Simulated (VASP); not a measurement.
**AlGaP2 in VASP 6.6.1, single-point calculation**

INCAR

```
LWAVE = .FALSE.
IBRION = -1
NELM = 55
ISMEAR = -1
MAGMOM = 1 -1 1 -1
LREAL = .FALSE.
EDIFF = 1E-7
LCHARG = .FALSE.
ISPIN = 2
SIGMA = 0.02
ISIF = 2
PREC = Accurate
GGA = PE
NBANDS = 21
NSW = 0
LASPH = .TRUE.
ENCUT = 400
```

KPOINTS

```
KPOINTS created by Atomic Simulation Environment
0
Gamma
6 6 6
0 0 0
```

POSCAR

```
Al Ga P
 1.0000000000000000
     4.0543209115999996    0.0000000000000000    0.0000000000000000
     0.0000000000000000    4.0543209115999996    0.0000000000000000
     0.0000000000000000    0.0000000000000000    5.2056282873999997
 Al  Ga  P
   1   1   2
Cartesian
  2.0271604557999998  2.0271604557999998  2.6028141436999994
  0.0000000000000000  0.0000000000000000  0.0000000000000000
  0.0000000000000000  2.0271604557999998  1.3109994927340816
  2.0271604557999998  0.0000000000000000  3.8946287946659179
```

The recommended PBE PAW datasets give the neutral cell 26 valence electrons.

Command

```
mpirun -np 1 vasp_std
```

Q: Predict the outcome of this run.

A: It converged. Results: pressure -2.2 GPa; largest force 0.07 eV/Å; magnetic moment of the cell 0.00 μB.

OSZICAR

```
N       E                     dE             d eps       ncg     rms          rms(c)
DAV:   1     0.126063515452E+03    0.12606E+03   -0.10367E+04  5545   0.121E+03
DAV:   2    -0.563326913956E+01   -0.13170E+03   -0.12478E+03  5766   0.288E+02
DAV:   3    -0.189418270268E+02   -0.13309E+02   -0.13113E+02  6568   0.782E+01
DAV:   4    -0.193355956048E+02   -0.39377E+00   -0.39295E+00  6799   0.141E+01
DAV:   5    -0.193465319806E+02   -0.10936E-01   -0.10934E-01  6877   0.211E+00    0.912E+00
DAV:   6    -0.193545715740E+02   -0.80396E-02   -0.13805E+00  7459   0.128E+01    0.459E+00
DAV:   7    -0.193755710110E+02   -0.20999E-01   -0.39785E-01  6920   0.419E+00    0.286E+00
DAV:   8    -0.193728308619E+02    0.27401E-02   -0.57874E-02  6334   0.149E+00    0.124E+00
DAV:   9    -0.193747730916E+02   -0.19422E-02   -0.98913E-03  6185   0.660E-01    0.477E-01
DAV:  10    -0.193756536440E+02   -0.88055E-03   -0.20814E-03  6775   0.309E-01    0.120E-01
DAV:  11    -0.193758619847E+02   -0.20834E-03   -0.30821E-04  6269   0.146E-01    0.728E-02
DAV:  12    -0.193760161391E+02   -0.15415E-03   -0.12625E-04  6039   0.709E-02    0.298E-02
DAV:  13    -0.193760620436E+02   -0.45905E-04   -0.47275E-05  6317   0.394E-02    0.802E-03
DAV:  14    -0.193760644921E+02   -0.24485E-05   -0.29992E-06  6911   0.119E-02    0.422E-03
DAV:  15    -0.193760651703E+02   -0.67819E-06   -0.51214E-07  6144   0.437E-03    0.204E-03
DAV:  16    -0.193760654327E+02   -0.26242E-06   -0.29258E-07  5914   0.266E-03    0.804E-04
DAV:  17    -0.193760654377E+02   -0.49854E-08   -0.21114E-08  3757   0.100E-03
   1 F= -.19376065E+02 E0= -.19376065E+02  d E =-.294167E-11  mag=     0.0000
```

On sound settings PBE gives a gap of 1.05 eV on its mesh and a pressure of -2.1 GPa for the intended cell.

Timing: the VASP run behind this (4 atoms in its input) needed 1.9 min (wall time) on one MPI rank of Intel Xeon Platinum 8488C. The host was shared with other jobs, which can slow a run.
